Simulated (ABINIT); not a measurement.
ZrO2: band structure with PBE

The system is ZrO2.

```
CELL_PARAMETERS angstrom
5.42060 0.00000 0.00000
-1.93807 5.06841 0.00000
-1.70992 -2.48582 4.88659
ATOMIC_POSITIONS crystal
Zr 0.50000 0.00000 0.00000
Zr 0.68254 0.81711 0.49966
Zr 0.31746 0.18289 0.50034
O 0.32644 0.82661 0.23045
O 0.87397 0.03165 0.28554
O 0.46460 0.62533 0.71211
O 0.12603 0.96835 0.71446
O 0.53540 0.37467 0.28789
O 0.67356 0.17339 0.76955
```

The cell comes from a database or a generator and needn't be the stable form of this composition.

```yaml
Program: ABINIT 10.8.3 (patched build)
Task: band structure
Functional: PBE
Potentials_or_basis: JTH PAW PBE v2.0
Cutoff: 626 eV
k_mesh: 4 × 4 × 4
Occupations: fermi-dirac, width 0.05 eV
Spin: no spin polarisation
Fine-grid_cutoff: 1224.51 eV
```

| Property | Result |
| --- | --- |
| Pressure | 1.8 GPa |
| Largest force | 0.132 eV/Å |
| Band gap on the k mesh | 4.06 eV, indirect (least direct gap 4.45 eV) |
| Band gap along the path | 4.51 eV, direct |
| Valence electrons inside the program's atomic spheres | Zr 8.94, 8.97; O 4.60, 4.61 |

Forces on the atoms (eV/Å):
```
Zr   0.000  0.000  0.000
Zr  -0.026  0.008  0.001
Zr   0.026 -0.008 -0.001
O   -0.057 -0.082 -0.086
O    0.039  0.036 -0.023
O   -0.006 -0.048  0.030
O   -0.039 -0.036  0.023
O    0.006  0.048 -0.030
O    0.057  0.082  0.086
```

Stress tensor (GPa, compression positive):
```
1.83 0.06 0.04
0.06 1.83 0.03
0.04 0.03 1.84
```

Levels at the corners of the path, in eV from the valence-band top:
```tsv
point	band 34	band 35	band 36	band 37	band 38	band 39
X	-0.55	-0.42	-0.38	4.64	4.78	5.09
Γ	-0.40	-0.07	0.00	4.51	4.94	5.17
Y	-0.70	-0.36	-0.15	4.65	4.95	5.25
```

Run time: 21 min on 1 thread of Intel(R) Xeon(R) Processor @ 2.50GHz (Skylake/Cascade Lake), with other jobs on the host, peak memory 0.4 GiB.
